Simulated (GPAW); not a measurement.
# RuN (F-43m) in GPAW: notebook

The runs below take RuN through single point, with PBE+U, PBE.

Everything below comes from runs of GPAW 26.7.0. Logs are shortened: lines on timing, memory, paths and dates and some standing lists are left out, and cuts for length are marked. The log counts tension as positive stress, the text compression.

**1. The crystal as given**

The structure is cubic, space group F-43m (No. 216). Conventional cell: a = 4.564 Å, b = 4.564 Å, c = 4.564 Å, α = 90.00°, β = 90.00°, γ = 90.00°. Around Ru (site symmetry -43m) lie 4 N at 1.98 Å. N (site symmetry -43m) has 4 Ru at 1.98 Å as nearest neighbours.

The cell comes from a database or a generator and needn't be the stable form of this composition.

**2. Single point, PBE+U**

File run.py:

```python
from ase import Atoms
from ase.dft.bandgap import bandgap
from ase.io import write
from ase.units import GPa
from gpaw import GPAW, PW

atoms = Atoms(['Ru', 'N'],
              cell=[[0.0, 2.282137, 2.282137],
                    [2.282137, 0.0, 2.282137],
                    [2.282137, 2.282137, 0.0]],
              scaled_positions=[[0.0, 0.0, 0.0],
                                [0.25, 0.25, 0.25]],
              pbc=True)

calc = GPAW(mode=PW(600),
            xc='PBE',
            kpts={'size': (8, 8, 8), 'gamma': True},
            occupations={'name': 'fermi-dirac', 'width': 0.05},
            setups={'Ru': ':d,5.0'},
            nbands=21,
            maxiter=120,
            txt='gpaw.txt')
atoms.calc = calc
energy = atoms.get_potential_energy()
forces = atoms.get_forces()
stress = atoms.get_stress()
calc.write('gs.gpw')
write('result.traj', atoms)
print(f'Energy: {energy:.6f} eV')
print('Forces (eV/A):')
print(forces.round(4))
print('Stress (GPa):', (stress / GPa).round(3))
print('Fermi level:', round(calc.get_fermi_level(), 4), 'eV')
print(f'Gap: {bandgap(calc)[0]:.4f} eV, direct: {bandgap(calc, direct=True)[0]:.4f} eV')
```

Potentials or basis: GPAW PAW data sets (gpaw-data 1.2.1), pw.

Started as:

```bash
> OMP_NUM_THREADS=1 python run.py
```

gpaw.txt:

```text
__  _  _
 | _ |_)|_||  |
 |__||  | ||/\| - 26.7.0

Input parameters:
  mode=PW(ecut=600.0),
  kpts=MonkhorstPack(size=(8, 8, 8), gamma=True),
  maxiter=120,
  nbands=21,
  occupations=Occupations(name='fermi-dirac', width=0.05),
  setups={'Ru': ':d,5.0'},
  xc=XC(name='PBE')

Diagonalizing LCAO Hamiltonian
Converting LCAO to pw mode

           N
       Ru

Atoms  # Å, Bohr magnetons
|   | symbol |        x |        y |        z |    initial magnetic moments |
|---|--------|----------|----------|----------|-----------------------------|
| 0 |     Ru | 0.000000 | 0.000000 | 0.000000 | ( 0.0000,  0.0000,  0.0000) |
| 1 |      N | 1.141069 | 1.141069 | 1.141069 | ( 0.0000,  0.0000,  0.0000) |

Unit cell  # Å
| periodic |        x |        y |        z |  lengths |    angles |
|----------|----------|----------|----------|----------|-----------|
|      yes | 0.000000 | 2.282137 | 2.282137 | 3.227429 | 60.000000 |
|      yes | 2.282137 | 0.000000 | 2.282137 | 3.227429 | 60.000000 |
|      yes | 2.282137 | 2.282137 | 0.000000 | 3.227429 | 60.000000 |

Number of symmetries: 24
Symmetry operations  # r_c * U_cc + t_c -> r_c
|    | kind |            matrix            |
|----|------|------------------------------|
|  0 |  E   |  1, 0, 0,  0, 1, 0,  0, 0, 1 |
|  1 |  σ   |  1, 0, 0,  0, 0, 1,  0, 1, 0 |
|  2 |  σ   |  1, 0,-1,  0, 1,-1,  0, 0,-1 |
|  3 |  C3  |  1, 0,-1,  0, 0,-1,  0, 1,-1 |
|  4 |  C3  |  1,-1, 0,  0,-1, 1,  0,-1, 0 |
|  5 |  σ   |  1,-1, 0,  0,-1, 0,  0,-1, 1 |
|  6 |  σ   |  0, 1, 0,  1, 0, 0,  0, 0, 1 |
|  7 |  C3  |  0, 1, 0,  0, 0, 1,  1, 0, 0 |
|  8 |  C2  |  0, 1,-1,  1, 0,-1,  0, 0,-1 |
|  9 |  S4  |  0, 1,-1,  0, 0,-1,  1, 0,-1 |
| 10 |  C3  |  0, 0, 1,  1, 0, 0,  0, 1, 0 |
| 11 |  σ   |  0, 0, 1,  0, 1, 0,  1, 0, 0 |
| 12 |  S4  |  0, 0,-1,  1, 0,-1,  0, 1,-1 |
| 13 |  C3  |  0, 0,-1,  0, 1,-1,  1, 0,-1 |
| 14 |  S4  |  0,-1, 1,  1,-1, 0,  0,-1, 0 |
| 15 |  C2  |  0,-1, 1,  0,-1, 0,  1,-1, 0 |
| 16 |  C3  |  0,-1, 0,  1,-1, 0,  0,-1, 1 |
| 17 |  S4  |  0,-1, 0,  0,-1, 1,  1,-1, 0 |
| 18 |  S4  | -1, 1, 0, -1, 0, 1, -1, 0, 0 |
| 19 |  C3  | -1, 1, 0, -1, 0, 0, -1, 0, 1 |
| 20 |  C3  | -1, 0, 1, -1, 1, 0, -1, 0, 0 |
| 21 |  S4  | -1, 0, 1, -1, 0, 0, -1, 1, 0 |
| 22 |  σ   | -1, 0, 0, -1, 1, 0, -1, 0, 1 |
| 23 |  C2  | -1, 0, 0, -1, 0, 1, -1, 1, 0 |

BZ-sampling:
  Number of BZ points: 512
  Number of IBZ points: 29

  Monkhorst-Pack size: [8, 8, 8]
  Monkhorst-Pack shift: [0.0625, 0.0625, 0.0625]

K-points  # in reciprocal-cell coordinates
|     |                                coordinates |     weight |
|-----|--------------------------------------------|------------|
|   0 | (  0.00000000,   0.00000000,   0.00000000) | 0.00195312 |
|   1 | (  0.12500000,   0.12500000,   0.00000000) | 0.01171875 |
|   2 | (  0.12500000,   0.12500000,   0.12500000) | 0.01562500 |
|   3 | (  0.25000000,   0.12500000,   0.12500000) | 0.02343750 |
|   4 | (  0.25000000,   0.25000000,   0.00000000) | 0.01171875 |
|   5 | (  0.25000000,   0.25000000,   0.12500000) | 0.04687500 |
|   6 | (  0.25000000,   0.25000000,   0.25000000) | 0.01562500 |
|   7 | (  0.37500000,   0.25000000,  -0.37500000) | 0.04687500 |
|   8 | (  0.37500000,   0.25000000,   0.12500000) | 0.04687500 |
|   9 | (  0.37500000,   0.25000000,   0.25000000) | 0.04687500 |
| ... |                                            |            |
|  28 | (  0.50000000,   0.50000000,   0.50000000) | 0.00781250 |

Plane wave coefficients: 821
Cutoff: 600.0 eV

Spin-components: 1 (collinear spins)
Bands:           21
Projectors:      11
Spin-degeneracy: 2
Datatype:        complex128

Parallelization:
  kpt:    1
  domain: 1
  band:   1

Density:
  Valence electrons: 21.0
  Components: 1
  Grid points: [20 20 20]
  Charge: 0.0  # |e|

Potential:
  Grid points: [20 20 20]

species:
  Ru:
    name:    Ruthenium
    Z:       44.0
    valence: 16
    core:    28
    charge:  0.0  # [|e|]
    Hubbard: {U: 5.0,  # eV
              l: 2,
              scale: True}
    compensation charges:
      type: gauss
      rc: 0.39  # [Å]
      lmax: 2
    cutoffs:
      filter: 2.16  # [Å]
      core: 1.30  # [Å]
    projectors
    | kind |    occ | energy [eV] | rcut [Å] |
    |------|--------|-------------|----------|
    |   4s |  2.000 |     -76.316 |    1.281 |
    |   5s |  1.000 |      -4.236 |    1.281 |
    |   4p |  6.000 |     -46.423 |    1.286 |
    |   5p |  0.000 |      -0.913 |    1.286 |
    |   4d |  7.000 |      -5.203 |    1.254 |
    |    d |        |      22.008 |    1.254 |

    Using partial waves for Ru as LCAO basis

  N:
    name:    Nitrogen
    Z:       7.0
    valence: 5
    core:    2
    charge:  0.0  # [|e|]
    compensation charges:
      type: gauss
      rc: 0.18  # [Å]
      lmax: 2
    cutoffs:
      filter: 1.11  # [Å]
      core: 0.96  # [Å]
    projectors
    | kind |    occ | energy [eV] | rcut [Å] |
    |------|--------|-------------|----------|
    |   2s |  2.000 |     -18.583 |    0.603 |
    |   2p |  3.000 |      -7.089 |    0.529 |
    |    s |        |       8.629 |    0.603 |
    |    p |        |      20.123 |    0.529 |
    |    d |        |       0.000 |    0.577 |

    Using partial waves for N as LCAO basis

Reference energy: -124726.846487  # eV

eigensolver:
  PPCG
  Converge bands: occupied
  niter=2

density mixing:
  MSR1-Mixer
  Pratt-step length: 0.05
  Maximum mixing coefficient: 0.75
  Old densities: 10
  SVD Regularization: 0.005
  Good broyden scale: 1.0
  Trust region scale: 1.0
  Backstep threshold: 4.0
  History deletion threshold: 6.0
  Fourier metric: weight=20.0, sigma=0.015

occupation numbers:
  Fermi-Dirac:
    width: 0.0500  # eV

poisson solver:
  ecut: 4800.0  # eV

xc functional:
  name: PBE with 2 nearest neighbor stencil

convergence criteria:
- Maximum [total energy] change in last 3 cyles: 0.0005 eV / valence electron
- Maximum integral of absolute [dens]ity change: 0.0001 electrons / valence electron
- Maximum integral of absolute [eigenst]ate change: 4e-08 eV^2 / valence electron
maximum number of iterations: 120

SCF iterations
|iter     | |      energy | eigst |  dens |
|---------|-|-------------|-------|-------|
|iter:   1| |  -13.549751 | +0.09 |       |
|iter:   2| |  -13.056745 | -2.23 | -1.01 |
|iter:   3| |  -12.541159 | -1.77 | -1.09 |
|iter:   4| |  -12.726999 | -3.24 | -1.64 |
|iter:   5| |  -13.036498 | -2.75 | -1.79 |
|iter:   6| |  -13.053042 | -4.09 | -2.33 |
|iter:   7| |  -13.062480 | -3.87 | -2.57 |
|iter:   8| |  -13.062496c| -6.14 | -3.44 |
|iter:   9| |  -13.062499c| -6.96 | -3.82 |
|iter:  10| |  -13.062499c| -8.38c| -4.62c|

Converged in 10 steps
Energy contributions relative to reference atoms: (reference = -124726.846487)

Energy contributions:
  Kinetic:          17.226298
  Coulomb:         -18.781977
  Zero:             -0.612765
  External:          0.000000
  Xc:              -10.889286
  Entropy:          -0.009538
  Spinorbit:         0.000000
  ----------------------------
  Free energy:     -13.067268
  Extrapolated:    -13.062499

dipole moment: (-17.053294, -17.053294, -17.053294)  # |e|*Ang

Fermi level: 9.788
Eigenvalues  # (at kpt = [0.000, 0.000, 0.000])
| band index |      eig [eV] | occ [0-2] |
|------------|---------------|-----------|
|          0 |       -62.502 |     2.000 |
|        ... |               |           |
|          2 |       -32.540 |     2.000 |
|          3 |       -32.540 |     2.000 |
|          4 |        -6.507 |     2.000 |
|          5 |         3.389 |     2.000 |
|          6 |         3.389 |     2.000 |
|          7 |         3.389 |     2.000 |
|          8 |         6.045 |     2.000 |
|          9 |         6.045 |     2.000 |
|         10 |        11.395 |     0.000 |
|         11 |        14.674 |     0.000 |
|         12 |        14.674 |     0.000 |
|         13 |        14.674 |     0.000 |
|         14 |        24.981 |     0.000 |
|         15 |        24.981 |     0.000 |
|         16 |        24.981 |     0.000 |
|         17 |        28.338 |     0.000 |
|        ... |               |           |
|         20 |        31.687 |     0.000 |

No gap
No difference between direct/indirect transitions

Forces  # eV/Ang
|       x |        y |        z |
|---------|----------|----------|
| 0.00000 | -0.00000 |  0.00000 |  # Ru   0
| 0.00000 | -0.00000 | -0.00000 |  # N    1

Stress tensor  # eV/Ang^3
|         x |         y |        z |
|-----------|-----------|----------|
|  0.043686 | -0.000000 | 0.000000 |
| -0.000000 |  0.043686 | 0.000000 |
|  0.000000 |  0.000000 | 0.043686 |

# Writing to gs.gpw (mode='')
```

Wall time 12 s (1 thread of Arm Neoverse V1, shared host); peak memory 0.14 GiB.

Results:

```yaml
Free_energy: -13.0673 eV
Pressure: -7.0 GPa
Band_gap_on_the_k_mesh: none (metal or under the smearing width)
```

Caveat: the cutoff is short for stress and forces, so pressures can be off by a GPa or more; U without spin polarisation on a metal has little footing.

**3. Single point, PBE**

run.py: that of step 2 with these lines changed.

```diff
@@ -14,3 +14,3 @@
 
-calc = GPAW(mode=PW(600),
+calc = GPAW(mode=PW(650),
             xc='PBE',
@@ -18,3 +18,2 @@
             occupations={'name': 'fermi-dirac', 'width': 0.05},
-            setups={'Ru': ':d,5.0'},
             nbands=21,
```

Potentials or basis: GPAW PAW data sets (gpaw-data 1.2.1), pw.

Started as:

```bash
> OMP_NUM_THREADS=1 python run.py
```

Wall time 11 s (1 thread of Arm Neoverse V1, shared host); peak memory 0.14 GiB.

Results (log left out):

| Item | Value |
| --- | --- |
| Free energy | -17.3105 eV |
| Pressure | -6.9 GPa |
| Band gap on the k mesh | none (metal or under the smearing width) |

Levels at points of the mesh, in eV from the Fermi level:
```tsv
k point	band 6	band 7	band 8	band 9	band 10	band 11	band 12	band 13	band 14	band 15
(0.00, 0.00, 0.00)	-6.87	-6.87	-6.87	-1.62	-1.62	1.29	4.34	4.34	4.34	14.81
(0.50, 0.50, 0.00)	-7.66	-4.63	-4.63	-2.66	-0.65	0.27	0.68	0.68	8.83	11.59
(0.50, 0.50, 0.50)	-6.28	-6.22	-6.22	-1.13	-1.13	-0.71	2.59	2.59	6.43	8.91
```

Caveat: the cutoff is short for stress and forces, so pressures can be off by a GPa or more.

**4. Single point, PBE**

run.py: that of step 3 with these lines changed.

```diff
@@ -1,4 +1,5 @@
+import spglib
 from ase import Atoms
 from ase.dft.bandgap import bandgap
-from ase.io import write
+from ase.io import read, write
 from ase.units import GPa
@@ -6,9 +7,6 @@
 
-atoms = Atoms(['Ru', 'N'],
-              cell=[[0.0, 2.282137, 2.282137],
-                    [2.282137, 0.0, 2.282137],
-                    [2.282137, 2.282137, 0.0]],
-              scaled_positions=[[0.0, 0.0, 0.0],
-                                [0.25, 0.25, 0.25]],
-              pbc=True)
+atoms = read('RuN.cif')
+cell, positions, numbers = spglib.find_primitive(
+    (atoms.cell[:], atoms.get_scaled_positions(), atoms.numbers), symprec=1e-4)
+atoms = Atoms(numbers, cell=cell, scaled_positions=positions, pbc=True)
```

File RuN.cif:

```cif
data_RuN
_cell_length_a 4.56427400
_cell_length_b 4.56427400
_cell_length_c 4.56427400
_cell_angle_alpha 90.00000000
_cell_angle_beta 90.00000000
_cell_angle_gamma 90.00000000
_space_group_name_H-M_alt 'F-43m'
_space_group_name_Hall 'F -4 2 3'
_space_group_IT_number 216
loop_
_space_group_symop_operation_xyz
'x,y,z'
'y,-x,-z'
'-x,-y,z'
'-y,x,-z'
'x,-y,-z'
'y,x,z'
'-x,y,-z'
'-y,-x,z'
'z,x,y'
'-z,y,-x'
'z,-x,-y'
'-z,-y,x'
'-z,x,-y'
'z,y,x'
'-z,-x,y'
'z,-y,-x'
'y,z,x'
'-x,-z,y'
'-y,z,-x'
'x,-z,-y'
'-y,-z,x'
'x,z,y'
'y,-z,-x'
'-x,z,-y'
'x,y+1/2,z+1/2'
'y,-x+1/2,-z+1/2'
'-x,-y+1/2,z+1/2'
'-y,x+1/2,-z+1/2'
'x,-y+1/2,-z+1/2'
'y,x+1/2,z+1/2'
'-x,y+1/2,-z+1/2'
'-y,-x+1/2,z+1/2'
'z,x+1/2,y+1/2'
'-z,y+1/2,-x+1/2'
'z,-x+1/2,-y+1/2'
'-z,-y+1/2,x+1/2'
'-z,x+1/2,-y+1/2'
'z,y+1/2,x+1/2'
'-z,-x+1/2,y+1/2'
'z,-y+1/2,-x+1/2'
'y,z+1/2,x+1/2'
'-x,-z+1/2,y+1/2'
'-y,z+1/2,-x+1/2'
'x,-z+1/2,-y+1/2'
'-y,-z+1/2,x+1/2'
'x,z+1/2,y+1/2'
'y,-z+1/2,-x+1/2'
'-x,z+1/2,-y+1/2'
'x+1/2,y,z+1/2'
'y+1/2,-x,-z+1/2'
'-x+1/2,-y,z+1/2'
'-y+1/2,x,-z+1/2'
'x+1/2,-y,-z+1/2'
'y+1/2,x,z+1/2'
'-x+1/2,y,-z+1/2'
'-y+1/2,-x,z+1/2'
'z+1/2,x,y+1/2'
'-z+1/2,y,-x+1/2'
'z+1/2,-x,-y+1/2'
'-z+1/2,-y,x+1/2'
'-z+1/2,x,-y+1/2'
'z+1/2,y,x+1/2'
'-z+1/2,-x,y+1/2'
'z+1/2,-y,-x+1/2'
'y+1/2,z,x+1/2'
'-x+1/2,-z,y+1/2'
'-y+1/2,z,-x+1/2'
'x+1/2,-z,-y+1/2'
'-y+1/2,-z,x+1/2'
'x+1/2,z,y+1/2'
'y+1/2,-z,-x+1/2'
'-x+1/2,z,-y+1/2'
'x+1/2,y+1/2,z'
'y+1/2,-x+1/2,-z'
'-x+1/2,-y+1/2,z'
'-y+1/2,x+1/2,-z'
'x+1/2,-y+1/2,-z'
'y+1/2,x+1/2,z'
'-x+1/2,y+1/2,-z'
'-y+1/2,-x+1/2,z'
'z+1/2,x+1/2,y'
'-z+1/2,y+1/2,-x'
'z+1/2,-x+1/2,-y'
'-z+1/2,-y+1/2,x'
'-z+1/2,x+1/2,-y'
'z+1/2,y+1/2,x'
'-z+1/2,-x+1/2,y'
'z+1/2,-y+1/2,-x'
'y+1/2,z+1/2,x'
'-x+1/2,-z+1/2,y'
'-y+1/2,z+1/2,-x'
'x+1/2,-z+1/2,-y'
'-y+1/2,-z+1/2,x'
'x+1/2,z+1/2,y'
'y+1/2,-z+1/2,-x'
'-x+1/2,z+1/2,-y'
loop_
_atom_site_label
_atom_site_type_symbol
_atom_site_symmetry_multiplicity
_atom_site_Wyckoff_symbol
_atom_site_fract_x
_atom_site_fract_y
_atom_site_fract_z
_atom_site_occupancy
Ru1 Ru 4 a 0.0000000000 0.0000000000 0.0000000000 1
N1 N 4 d 0.2500000000 0.2500000000 0.7500000000 1
```

Started as:

```bash
> OMP_NUM_THREADS=1 python run.py
```

It took 10 s on 1 thread of Arm Neoverse V1, shared host; peak memory 0.15 GiB.

It converged, with:

| Item | Value |
| --- | --- |
| Free energy | -17.3105 eV |
| Pressure | -6.9 GPa |
| Band gap on the k mesh | none (metal or under the smearing width) |

Levels at points of the mesh, in eV from the Fermi level:
```tsv
k point	band 6	band 7	band 8	band 9	band 10	band 11	band 12	band 13	band 14	band 15
(0.00, 0.00, 0.00)	-6.87	-6.87	-6.87	-1.62	-1.62	1.29	4.34	4.34	4.34	14.81
(0.50, 0.50, 0.00)	-7.66	-4.63	-4.63	-2.66	-0.65	0.27	0.68	0.68	8.83	11.59
(0.50, 0.50, 0.50)	-6.28	-6.22	-6.22	-1.13	-1.13	-0.71	2.59	2.59	6.43	8.91
```

Caveat: the cutoff is short for stress and forces, so pressures can be off by a GPa or more.
